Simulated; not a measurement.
**KBr with Cl replacing Br: Gradients around a point defect**

Defect: Cl replacing Br, neutral cell, 54 atoms; a supercell of KBr (rock salt type, Fm-3m) built from a COD entry, with all atoms left at the host's positions.

```cif
data_K27Br26Cl
_symmetry_space_group_name_H-M 'Fm-3m'
_symmetry_Int_Tables_number 225
_cell_length_a 19.8000
_cell_length_b 19.8000
_cell_length_c 19.8000
_cell_angle_alpha 90.000
_cell_angle_beta 90.000
_cell_angle_gamma 90.000
loop_
_atom_site_label
_atom_site_type_symbol
_atom_site_symmetry_multiplicity
_atom_site_Wyckoff_symbol
_atom_site_fract_x
_atom_site_fract_y
_atom_site_fract_z
K1 K 32 f 0.3333 0.8333 0.8333
K2 K 24 e 0.5000 0.0000 0.8333
K6 K 48 h 0.8333 0.1667 0.0000
K27 K 4 a 0.0000 0.5000 0.5000
Cl Cl 4 b 0.5000 0.0000 0.0000
Br29 Br 48 i 0.6667 0.1667 0.0000
Br32 Br 32 f 0.8333 0.1667 0.1667
Br42 Br 24 e 0.0000 0.5000 0.3333
```

One atom of each set is listed; the run and its k-mesh use a cell of 54 atoms with edges of 14.00, 14.00, 14.00 Å.

Method: Kohn–Sham DFT, PBE, plane waves and PAW, scalar-relativistic, 420 eV cutoff, Γ-centred 2×2×2 k-points, Fermi–Dirac smearing 0.01 eV.

V_zz is the principal component of the electric field gradient with the largest magnitude, η = (V_xx − V_yy)/V_zz and C_Q = eQV_zz/h.

Moments used: Q(35Cl) = -81.12 mb; Q(39K) = 60.30 mb; Q(79Br) = 308.7 mb.

Task: What gradients do the nuclei at and around the defect feel?

Result: The run is not spin-polarised.

```tsv
site	atoms alike	distance (Å)	to the next image (Å)	V_zz (10²¹ V/m²)	η	C_Q (MHz)
Cl	1	0.00	14.00	0.00	–	0
K2	6	3.30	11.90	0.10	0.00	0.151
Br29	12	4.67	9.33	0.021	0.85	0.155
K1	8	5.72	9.90	<0.005	–	≈0
Br42	6	6.60	10.44	0.010	0.00	0.076
K6	12	7.38	7.38	<0.005	–	≈0
Br32	8	8.08	8.08	<0.005	–	≈0
K27	1	9.90	9.90	0.00	–	0
```

In the pure host every site is cubic and has no gradient, so all of these come from the defect and its images; values under about 0.05 can also be numerical noise.

The impurity has 6 K at 3.30 Å.

The defect repeats with the cell of 54 atoms, so it feels its images. K6, Br32 and K27 lie about as near to a second image as to the first, so V_zz and η there (zeros too) aren't those beside a lone defect. The neighbours have not yet relaxed around the defect (largest force 0.13 eV/Å), so a real crystal will differ.

The run took 61 s of wall time (3.9 min of CPU time) and 6.7 GiB at its peak, on 4 threads of Arm Neoverse V1 (aarch64; 8 cores open to the job, memory cap 8.0 GiB, no GPU), a shared host with a load of 0.4 a core.
